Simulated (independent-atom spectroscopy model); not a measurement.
Electron backscattering and penetration of YNi₂

Material: YNi₂, density 7.434 g/cm³ (from a cell in the Crystallography Open Database). Monte Carlo simulation with 6000 electron tracks, free-atom Dirac elastic cross sections and the Joy-Luo stopping power; no straggling, secondaries or channelling.

Input settings:

```yaml
task: "sem"
elements: ["Y", "Ni"]
counts: [1, 2]
density: 7.434   # g/cm^3
beam_energy: [10, 25, 50]   # keV
tilt: 30   # deg
```

Beam tilt 30° from the normal.

| beam (keV) | backscatter coefficient | mean exit energy / beam energy | depth holding 99 % of tracks (nm) | median deposition depth (nm) | radius holding 90 % of exits (nm) |
| --- | --- | --- | --- | --- | --- |
| 10 | 0.38 | 0.72 | 380 | 110 | 210 |
| 25 | 0.38 | 0.71 | 1700 | 500 | 1000 |
| 50 | 0.37 | 0.72 | 5600 | 1600 | 3200 |

Run: 2.6 s of CPU time on 1 thread of Intel(R) Xeon(R) Processor @ 2.60GHz (shared host), peak memory 0.87 GiB.
